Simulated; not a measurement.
**In2SbAs: input, output and frames of a trajectory**

All numbers below come from DFT PBE, scalar-relativistic, plane waves, PAW. Settings: plane waves to 420 eV, k-mesh 3×3×2 (shifted by 0.0, 0.0, 0.5 steps), Fermi–Dirac smearing 0.19 eV. The mesh is coarse. Spin–orbit coupling is left out, which matters for the heavy elements here. No spin polarisation.

16 atoms, starting at 1.10 times the perfect crystal's volume (space group R3m); Langevin thermostat at 2200 K (friction 0.02 fs⁻¹), fixed cell; 33 steps of 3 fs. The run is short and not equilibrated. The crystal has no gap, and so coarse a mesh can leave errors of tens of meV/atom and of a GPa or more.

The calculation finished and met its thresholds.

Time: 19 min on 4 threads of Intel(R) Xeon(R) Processor @ 2.50GHz (Skylake/Cascade Lake), with other jobs on the host, peak memory 2.4 GiB.

Command:
```bash
dft run input.yaml --threads 4 --pin off --max-ram 9216MiB --backend cpu --events-out ev --progress --plain --runs-dir out
```

Input:
```yaml
crystal:
  lattice:
    - [4.6823212606, -8.1100183208, 0.0]
    - [9.3646425213, 0.0, 0.0]
    - [4.6823212606, -2.7033394402, 7.6523615038]
  atoms:
    - { symbol: In, position: [0.5048551508, 0.0048551508, 0.9854345477] }
    - { symbol: In, position: [0.0048551508, 0.0048551508, 0.9854345477] }
    - { symbol: In, position: [0.5048551508, 0.5048551508, 0.9854345477] }
    - { symbol: In, position: [0.0048551508, 0.5048551508, 0.9854345477] }
    - { symbol: In, position: [0.9954014862, 0.4954014862, 0.5137955414] }
    - { symbol: In, position: [0.4954014862, 0.4954014862, 0.5137955414] }
    - { symbol: In, position: [0.9954014862, 0.9954014862, 0.5137955414] }
    - { symbol: In, position: [0.4954014862, 0.9954014862, 0.5137955414] }
    - { symbol: Sb, position: [0.1244827592, 0.6244827592, 0.1265517224] }
    - { symbol: Sb, position: [0.6244827592, 0.6244827592, 0.1265517224] }
    - { symbol: Sb, position: [0.1244827592, 0.1244827592, 0.1265517224] }
    - { symbol: Sb, position: [0.6244827592, 0.1244827592, 0.1265517224] }
    - { symbol: As, position: [0.6252606039, 0.1252606039, 0.6242181884] }
    - { symbol: As, position: [0.1252606039, 0.1252606039, 0.6242181884] }
    - { symbol: As, position: [0.6252606039, 0.6252606039, 0.6242181884] }
    - { symbol: As, position: [0.1252606039, 0.6252606039, 0.6242181884] }
basis:
  ecutwfc: 420
kpoints:
  mp_grid: { grid: [3, 3, 2], shift: [0.0, 0.0, 0.5] }
hamiltonian:
  xc: pbe
scf:
  occupations: { method: fermi_dirac, width: 0.1896 }
  lower_state_search: "off"
  convergence: { dr2_threshold: 1.0e-07 }
output:
  forces: true
  stress: true
md:
  timestep: 3.0
  n_steps: 33
  ensemble: nvt_langevin
  temperature: 2200.0
  initial_velocities: maxwell_boltzmann
  seed: 51932
  friction: 0.02
```

Output (its end):
```
...
md step    33: t =    99.00 fs T =  3249.4 K  F+E_penalty+E_count = -90144.88689669 eV  E_kin = 6.720194 eV  P_inst = -0.8511 GPa (7 SCF iters)
SCF converged after 7 iterations
Free energy (F): -90144.886897 eV
Harris-Foulkes:  -90144.886897 eV  (|F-HF|=3.99e-9)
Internal energy: -90144.523780 eV  (E = F + TS)
E sigma→0 (E₀):  -90144.705338 eV
Entropy (-TS):   -0.363116 eV (-22.695 meV/atom)
Fermi energy:    5.965152 eV
--- Per-component energies (eV) ---
  E_band       = -2685.314900
  E_kinetic    = 3159.002381
  E_local      = -27728.812940  (includes V_loc(G=0)·N_el)
  E_nonlocal   = 1701.623309
  E_hartree    = 12567.090794
  E_xc         = -2580.664692
  E_vxc        = -1478.879636  (∫ρ·V_xc dr)
  E_paw        = -58878.138305  (= ΣΔE_a)
  E_vpaw       = -3472.429931  (= ΣTr[D̂ρ^β])
  E_aug_tail   = 0.000231  (compensation charges beyond the density's cutoff)
  E_ewald      = -18384.624559
  E_smearing   = -0.363116  (= −TS)
  E_closure    = -0.000000  (closes the sum)
  Σ components = -90144.886897   (vs F -90144.886897, Δ=0.00e0)
--- Forces (eV/Å), atoms counted from 1 ---
  atom   1  In    -1.88581310     0.33423688    -0.99331425
  atom   2  In    -1.15465511     0.75035969    -0.67383228
  atom   3  In    -0.29441807    -0.47028138     1.60980259
  atom   4  In    -0.90830475     0.38685069     0.26006588
  atom   5  In    -1.36935472     0.49537227     0.72209966
  atom   6  In    -1.66577842     0.76480635     0.34794332
  atom   7  In     0.11724410     0.47553469     0.76281479
  atom   8  In     0.31467454    -0.12663318     0.20755231
  atom   9  Sb    -0.00896791     0.27742558    -1.36665155
  atom  10  Sb     0.40654072    -0.26356879    -0.83139029
  atom  11  Sb     2.00050672    -0.29573114     0.64597802
  atom  12  Sb     1.82924860    -0.58052200     0.82964319
  atom  13  As    -0.51472058    -0.09697452    -0.16227823
  atom  14  As     0.17291925    -0.04188688    -0.25469952
  atom  15  As     1.16482008    -0.69792667    -0.76122156
  atom  16  As     1.79607382    -0.91104079    -0.34248645
  max |Σ_I F_I| component: 2.56e-5 eV/Å
--- Stress (GPa, compression-positive) ---
       -1.485613      -1.455974       0.732344
       -1.455974      -2.525989      -0.085847
        0.732344      -0.085847      -2.246921
  P = ⅓ Tr σ = -2.0862 GPa (-20.862 kbar)
--- MD trajectory: 33 steps, t = 0.0 → 99.0 fs ---
  final state: T = 3249.4 K   F+E_penalty+E_count = -90144.88689669 eV   E_kin = 6.720194 eV
```

Frames along the run (Å, eV/Å; dE is the potential energy from the first frame):

```xyz
16
Lattice="4.682 -8.110 0.000 9.365 0.000 0.000 4.682 -2.703 7.652" Properties=species:S:1:pos:R:3:forces:R:3 pbc="T T T" time_fs=0.00 dE_eV=0.0000 T_K=2062
In    7.023   -6.758    7.541    0.001   -0.001   -0.048
In    4.682   -2.703    7.541    0.001   -0.001   -0.048
In   11.706   -6.758    7.541    0.001   -0.001   -0.048
In    9.365   -2.703    7.541    0.001   -0.001   -0.048
In   11.706   -9.462    3.932    0.001   -0.001    0.059
In    9.365   -5.407    3.932    0.001   -0.001    0.059
In   16.388   -9.462    3.932    0.001   -0.001    0.059
In   14.047   -5.407    3.932    0.001   -0.001    0.059
Sb    7.023   -1.352    0.968   -0.002    0.001   -0.052
Sb    9.365   -5.407    0.968   -0.002    0.001   -0.052
Sb    2.341   -1.352    0.968   -0.002    0.001   -0.052
Sb    4.682   -5.407    0.968   -0.002    0.001   -0.052
As    7.023   -6.758    4.777   -0.001    0.000    0.041
As    4.682   -2.703    4.777   -0.001    0.000    0.041
As   11.706   -6.758    4.777   -0.001    0.000    0.041
As    9.365   -2.703    4.777   -0.001    0.000    0.041
16
Lattice="4.682 -8.110 0.000 9.365 0.000 0.000 4.682 -2.703 7.652" Properties=species:S:1:pos:R:3:forces:R:3 pbc="T T T" time_fs=9.00 dE_eV=0.1966 T_K=1962
In    7.026   -6.796    7.565   -0.034    0.189   -0.204
In    4.688   -2.689    7.556   -0.090   -0.119   -0.203
In   11.687   -6.759    7.570    0.147   -0.029   -0.389
In    9.396   -2.756    7.558   -0.164    0.178    0.314
In   11.710   -9.495    3.884   -0.072   -0.004    0.534
In    9.386   -5.394    3.846    0.037    0.017    0.662
In   16.360   -9.421    3.934    0.057   -0.236    0.046
In   14.032   -5.346    3.901    0.086   -0.557    0.164
Sb    7.022   -1.384    1.014    0.176    0.116   -0.378
Sb    9.354   -5.409    1.007    0.014   -0.116   -0.576
Sb    2.324   -1.341    0.960    0.077   -0.178    0.027
Sb    4.697   -5.398    0.954   -0.108   -0.095    0.055
As    7.111   -6.791    4.767   -0.378    0.313    0.132
As    4.659   -2.767    4.754    0.023    0.497    0.210
As   11.677   -6.786    4.738    0.174    0.103    0.211
As    9.358   -2.692    4.882    0.055   -0.079   -0.603
16
Lattice="4.682 -8.110 0.000 9.365 0.000 0.000 4.682 -2.703 7.652" Properties=species:S:1:pos:R:3:forces:R:3 pbc="T T T" time_fs=18.00 dE_eV=0.6943 T_K=2093
In    7.031   -6.821    7.587   -0.124    0.240   -0.362
In    4.710   -2.695    7.547   -0.344   -0.044   -0.307
In   11.682   -6.747    7.559    0.185   -0.093   -0.592
In    9.448   -2.799    7.582   -0.406    0.317    0.558
In   11.704   -9.547    3.848   -0.200    0.119    1.056
In    9.388   -5.408    3.766    0.074    0.146    1.394
In   16.318   -9.413    3.895    0.045   -0.331    0.114
In   14.018   -5.311    3.878    0.138   -1.001    0.066
Sb    7.022   -1.417    1.065    0.394    0.206   -0.837
Sb    9.328   -5.410    1.045    0.093   -0.158   -1.319
Sb    2.297   -1.337    0.921    0.337   -0.323    0.160
Sb    4.710   -5.387    0.920   -0.126   -0.235    0.207
As    7.212   -6.834    4.752   -0.748    0.448    0.257
As    4.624   -2.812    4.726    0.048    0.882    0.349
As   11.641   -6.792    4.675    0.370    0.073    0.372
As    9.306   -2.658    4.962    0.264   -0.247   -1.116
16
Lattice="4.682 -8.110 0.000 9.365 0.000 0.000 4.682 -2.703 7.652" Properties=species:S:1:pos:R:3:forces:R:3 pbc="T T T" time_fs=24.00 dE_eV=1.0731 T_K=2132
In    7.041   -6.839    7.605   -0.260    0.285   -0.532
In    4.704   -2.701    7.551   -0.477    0.024   -0.379
In   11.689   -6.734    7.556    0.178   -0.194   -0.694
In    9.500   -2.820    7.615   -0.719    0.435    0.433
In   11.697   -9.559    3.838   -0.331    0.169    1.393
In    9.380   -5.420    3.736    0.139    0.207    1.822
In   16.287   -9.416    3.852    0.013   -0.393    0.177
In   14.012   -5.296    3.851    0.163   -1.117    0.058
Sb    7.024   -1.438    1.098    0.532    0.220   -1.033
Sb    9.322   -5.404    1.071    0.120   -0.207   -1.782
Sb    2.263   -1.347    0.883    0.628   -0.344    0.256
Sb    4.709   -5.383    0.892   -0.004   -0.300    0.303
As    7.262   -6.867    4.726   -0.919    0.491    0.401
As    4.580   -2.835    4.740    0.121    1.037    0.281
As   11.643   -6.779    4.649    0.372    0.023    0.421
As    9.257   -2.638    4.991    0.445   -0.336   -1.124
16
Lattice="4.682 -8.110 0.000 9.365 0.000 0.000 4.682 -2.703 7.652" Properties=species:S:1:pos:R:3:forces:R:3 pbc="T T T" time_fs=33.00 dE_eV=1.7920 T_K=2252
In    7.056   -6.853    7.638   -0.474    0.270   -0.773
In    4.683   -2.714    7.564   -0.685    0.191   -0.494
In   11.727   -6.718    7.531   -0.019   -0.353   -0.702
In    9.571   -2.866    7.657   -1.294    0.764    0.043
In   11.692   -9.581    3.793   -0.493    0.275    2.205
In    9.376   -5.451    3.691    0.175    0.236    2.615
In   16.236   -9.440    3.768   -0.046   -0.366    0.358
In   14.007   -5.267    3.825    0.184   -1.080    0.064
Sb    7.014   -1.466    1.140    0.833    0.117   -1.500
Sb    9.315   -5.382    1.108    0.199   -0.345   -2.592
Sb    2.208   -1.371    0.818    1.049   -0.323    0.397
Sb    4.701   -5.381    0.852    0.326   -0.321    0.456
As    7.325   -6.924    4.699   -1.091    0.488    0.506
As    4.500   -2.824    4.769    0.260    0.947    0.083
As   11.657   -6.746    4.645    0.368   -0.111    0.310
As    9.180   -2.650    5.005    0.708   -0.388   -0.975
16
Lattice="4.682 -8.110 0.000 9.365 0.000 0.000 4.682 -2.703 7.652" Properties=species:S:1:pos:R:3:forces:R:3 pbc="T T T" time_fs=42.00 dE_eV=2.5843 T_K=1959
In    7.074   -6.863    7.649   -0.890    0.308   -0.907
In    4.673   -2.725    7.582   -1.082    0.533   -0.579
In   11.774   -6.679    7.470   -0.314   -0.586   -0.507
In    9.625   -2.884    7.701   -1.732    0.996   -0.302
In   11.721   -9.602    3.769   -0.722    0.387    2.697
In    9.387   -5.483    3.652    0.092    0.198    3.398
In   16.202   -9.468    3.675   -0.078   -0.232    0.719
In   14.008   -5.246    3.790    0.161   -0.852    0.252
Sb    7.021   -1.492    1.161    0.955    0.078   -1.711
Sb    9.287   -5.366    1.132    0.315   -0.355   -3.326
Sb    2.135   -1.385    0.766    1.665   -0.481    0.496
Sb    4.671   -5.370    0.828    0.899   -0.384    0.514
As    7.361   -6.963    4.713   -1.112    0.406    0.353
As    4.433   -2.804    4.836    0.356    0.695   -0.335
As   11.660   -6.713    4.672    0.433   -0.218    0.003
As    9.104   -2.664    5.016    1.055   -0.493   -0.764
16
Lattice="4.682 -8.110 0.000 9.365 0.000 0.000 4.682 -2.703 7.652" Properties=species:S:1:pos:R:3:forces:R:3 pbc="T T T" time_fs=48.00 dE_eV=3.1736 T_K=2009
In    7.077   -6.883    7.642   -1.071    0.410   -0.927
In    4.662   -2.734    7.589   -1.471    0.821   -0.664
In   11.812   -6.662    7.418   -0.474   -0.634   -0.265
In    9.652   -2.881    7.713   -1.851    1.037   -0.379
In   11.755   -9.632    3.768   -0.960    0.519    2.774
In    9.395   -5.502    3.631    0.002    0.140    4.018
In   16.182   -9.498    3.608   -0.046   -0.079    0.978
In   14.009   -5.239    3.768    0.142   -0.780    0.374
Sb    7.024   -1.513    1.180    0.905    0.064   -1.868
Sb    9.272   -5.363    1.155    0.327   -0.312   -3.938
Sb    2.076   -1.385    0.730    2.184   -0.785    0.542
Sb    4.656   -5.371    0.822    1.164   -0.396    0.487
As    7.363   -6.975    4.726   -1.093    0.306    0.186
As    4.407   -2.806    4.862    0.354    0.623   -0.517
As   11.645   -6.696    4.687    0.553   -0.287   -0.225
As    9.074   -2.654    5.015    1.334   -0.648   -0.575
16
Lattice="4.682 -8.110 0.000 9.365 0.000 0.000 4.682 -2.703 7.652" Properties=species:S:1:pos:R:3:forces:R:3 pbc="T T T" time_fs=57.00 dE_eV=3.8792 T_K=2048
In    7.074   -6.903    7.638   -1.267    0.464   -0.959
In    4.617   -2.725    7.626   -1.739    0.946   -0.752
In   11.865   -6.643    7.327   -0.581   -0.528    0.241
In    9.682   -2.874    7.738   -1.954    1.098   -0.504
In   11.766   -9.673    3.771   -1.320    0.637    3.002
In    9.423   -5.513    3.638   -0.174    0.118    4.237
In   16.135   -9.546    3.515    0.036    0.097    1.298
In   14.005   -5.242    3.732    0.182   -0.676    0.534
Sb    7.031   -1.523    1.224    0.795   -0.119   -2.404
Sb    9.235   -5.362    1.182    0.348   -0.276   -4.213
Sb    2.017   -1.378    0.671    2.615   -1.076    0.520
Sb    4.645   -5.383    0.803    1.349   -0.220    0.482
As    7.342   -6.978    4.730   -1.020    0.199    0.021
As    4.368   -2.827    4.909    0.302    0.566   -0.758
As   11.639   -6.696    4.686    0.647   -0.332   -0.541
As    9.030   -2.626    5.001    1.781   -0.897   -0.203
16
Lattice="4.682 -8.110 0.000 9.365 0.000 0.000 4.682 -2.703 7.652" Properties=species:S:1:pos:R:3:forces:R:3 pbc="T T T" time_fs=66.00 dE_eV=4.3173 T_K=1856
In    7.083   -6.917    7.606   -1.535    0.548   -0.983
In    4.585   -2.729    7.684   -2.171    1.187   -0.905
In   11.905   -6.631    7.240   -0.572   -0.438    0.711
In    9.694   -2.866    7.758   -1.804    1.011   -0.462
In   11.750   -9.713    3.809   -1.579    0.670    2.985
In    9.458   -5.521    3.650   -0.385    0.156    4.069
In   16.099   -9.605    3.459    0.074    0.237    1.501
In   14.008   -5.246    3.700    0.225   -0.570    0.641
Sb    7.043   -1.548    1.276    0.558   -0.171   -2.773
Sb    9.221   -5.367    1.190    0.306   -0.237   -4.150
Sb    1.954   -1.383    0.637    3.154   -1.417    0.528
Sb    4.625   -5.393    0.778    1.588   -0.139    0.550
As    7.297   -6.944    4.729   -0.919    0.106   -0.148
As    4.322   -2.837    4.950    0.316    0.455   -0.865
As   11.639   -6.717    4.655    0.725   -0.364   -0.708
As    9.020   -2.606    5.000    2.019   -1.035    0.007
16
Lattice="4.682 -8.110 0.000 9.365 0.000 0.000 4.682 -2.703 7.652" Properties=species:S:1:pos:R:3:forces:R:3 pbc="T T T" time_fs=75.00 dE_eV=4.1194 T_K=1276
In    7.085   -6.939    7.579   -1.665    0.623   -0.980
In    4.554   -2.752    7.715   -2.253    1.352   -0.857
In   11.934   -6.617    7.178   -0.539   -0.392    1.032
In    9.687   -2.870    7.766   -1.575    0.880   -0.341
In   11.704   -9.753    3.862   -1.621    0.591    2.842
In    9.487   -5.534    3.700   -0.735    0.362    2.948
In   16.081   -9.650    3.442    0.076    0.318    1.560
In   14.005   -5.269    3.675    0.277   -0.389    0.714
Sb    7.055   -1.581    1.319    0.328   -0.089   -2.841
Sb    9.216   -5.367    1.169    0.383   -0.313   -3.158
Sb    1.925   -1.399    0.631    3.315   -1.511    0.490
Sb    4.625   -5.392    0.752    1.673   -0.204    0.568
As    7.240   -6.880    4.717   -0.842   -0.038   -0.189
As    4.305   -2.830    4.981    0.321    0.278   -1.013
As   11.639   -6.733    4.631    0.857   -0.463   -0.779
As    9.021   -2.619    5.010    2.002   -1.004    0.003
16
Lattice="4.682 -8.110 0.000 9.365 0.000 0.000 4.682 -2.703 7.652" Properties=species:S:1:pos:R:3:forces:R:3 pbc="T T T" time_fs=84.00 dE_eV=3.6240 T_K=1888
In    7.112   -6.924    7.554   -1.860    0.584   -0.975
In    4.519   -2.775    7.760   -2.004    1.309   -0.895
In   11.961   -6.580    7.115   -0.439   -0.413    1.405
In    9.659   -2.855    7.763   -1.312    0.695   -0.156
In   11.655   -9.780    3.946   -1.647    0.535    2.161
In    9.515   -5.529    3.762   -1.239    0.646    1.797
In   16.077   -9.682    3.475    0.081    0.350    1.355
In   14.013   -5.317    3.679    0.313   -0.179    0.566
Sb    7.054   -1.600    1.346    0.084   -0.033   -2.391
Sb    9.223   -5.382    1.139    0.428   -0.269   -2.255
Sb    1.925   -1.421    0.635    3.086   -1.266    0.527
Sb    4.628   -5.390    0.719    1.808   -0.323    0.715
As    7.199   -6.844    4.701   -0.754   -0.111   -0.161
As    4.302   -2.814    4.972    0.344    0.098   -0.837
As   11.621   -6.735    4.606    1.129   -0.675   -0.784
As    9.012   -2.658    5.032    1.984   -0.948   -0.071
16
Lattice="4.682 -8.110 0.000 9.365 0.000 0.000 4.682 -2.703 7.652" Properties=species:S:1:pos:R:3:forces:R:3 pbc="T T T" time_fs=90.00 dE_eV=3.2202 T_K=2137
In    7.137   -6.924    7.542   -1.972    0.534   -0.975
In    4.491   -2.788    7.782   -1.716    1.207   -0.831
In   11.979   -6.554    7.068   -0.351   -0.446    1.607
In    9.636   -2.855    7.751   -1.193    0.638   -0.022
In   11.615   -9.799    4.005   -1.548    0.493    1.629
In    9.522   -5.514    3.816   -1.449    0.755    1.089
In   16.082   -9.708    3.493    0.088    0.375    1.185
In   14.028   -5.348    3.696    0.334   -0.100    0.440
Sb    7.027   -1.628    1.348    0.042    0.036   -1.971
Sb    9.233   -5.379    1.106    0.461   -0.281   -1.632
Sb    1.933   -1.450    0.628    2.749   -0.967    0.544
Sb    4.646   -5.377    0.714    1.873   -0.497    0.774
As    7.186   -6.843    4.701   -0.694   -0.130   -0.163
As    4.316   -2.813    4.954    0.299    0.020   -0.648
As   11.621   -6.751    4.583    1.170   -0.733   -0.837
As    9.015   -2.674    5.046    1.908   -0.904   -0.189
16
Lattice="4.682 -8.110 0.000 9.365 0.000 0.000 4.682 -2.703 7.652" Properties=species:S:1:pos:R:3:forces:R:3 pbc="T T T" time_fs=99.00 dE_eV=2.5627 T_K=3249
In    7.147   -6.925    7.537   -1.886    0.334   -0.993
In    4.445   -2.780    7.795   -1.155    0.750   -0.674
In   12.010   -6.537    7.022   -0.294   -0.470    1.610
In    9.568   -2.834    7.720   -0.908    0.387    0.260
In   11.552   -9.825    4.100   -1.369    0.495    0.722
In    9.542   -5.486    3.892   -1.666    0.765    0.348
In   16.072   -9.755    3.545    0.117    0.476    0.763
In   14.065   -5.380    3.729    0.315   -0.127    0.208
Sb    6.969   -1.679    1.329   -0.009    0.277   -1.367
Sb    9.263   -5.379    1.041    0.407   -0.264   -0.831
Sb    1.948   -1.508    0.614    2.001   -0.296    0.646
Sb    4.669   -5.362    0.705    1.829   -0.581    0.830
As    7.151   -6.856    4.703   -0.515   -0.097   -0.162
As    4.333   -2.826    4.906    0.173   -0.042   -0.255
As   11.628   -6.799    4.547    1.165   -0.698   -0.761
As    9.023   -2.670    5.052    1.796   -0.911   -0.342
```